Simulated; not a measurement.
A plane-wave DFT run (scalar-relativistic PAW potentials unless the input names others): input and command.

```yaml
crystal:
  lattice:
    - [6.7095073291, 0.0, 0.0]
    - [0.0, 6.969217242, 0.0]
    - [0.0, 0.0, 4.3871435777]
  atoms:
    - { symbol: Ca, position: [0.0, 0.0, 0.0] }
    - { symbol: Ca, position: [0.5, 0.5, 0.5] }
    - { symbol: Br, position: [0.2756001923, 0.3289357144, -0.0512862176] }
    - { symbol: Br, position: [0.7243998077, 0.6710642856, 0.0512862176] }
    - { symbol: Br, position: [0.7756001923, 0.1710642856, 0.5] }
    - { symbol: Br, position: [0.2243998077, 0.8289357144, 0.5] }
basis:
  ecutwfc: 420
kpoints:
  mp_grid: { grid: [4, 4, 6] }
hamiltonian:
  xc: pbe
scf:
  occupations: { method: fermi_dirac, width: 0.3 }
  n_extra_bands: 0
  max_iter: 75
output:
  forces: true
  eigenvalues: true
  stress: true
```

```bash
dft run input.yaml --threads 2 --pin off --max-ram 5120MiB --backend cpu --events-out ev --progress --plain --runs-dir out
```

Problem. What will the program do with this input?

Solution. The program refuses it, because of too few bands (scf.n_extra_bands: not typed → 0). Also changed, but not at fault: scf.occupations: {"method": "gaussian", "width": 0.05} → {"method": "fermi_dirac", "width": 0.3}. With the sound run's settings it is accepted.

Abridged log:
```
Error: inconsistent input (scf.n_extra_bands, scf.occupations.method): n_bands = 24 leaves no empty band above the 24 bands per channel that the deck's 48 electrons occupy, and the occupations search for the Fermi level (a smearing at a finite width, or tetrahedra): a level found among occupied bands alone can fill a metal as an insulator; raise scf.n_extra_bands until at least 25 bands are solved (omitted, it auto-derives to 34) (see scf.n_extra_bands in the input reference)
```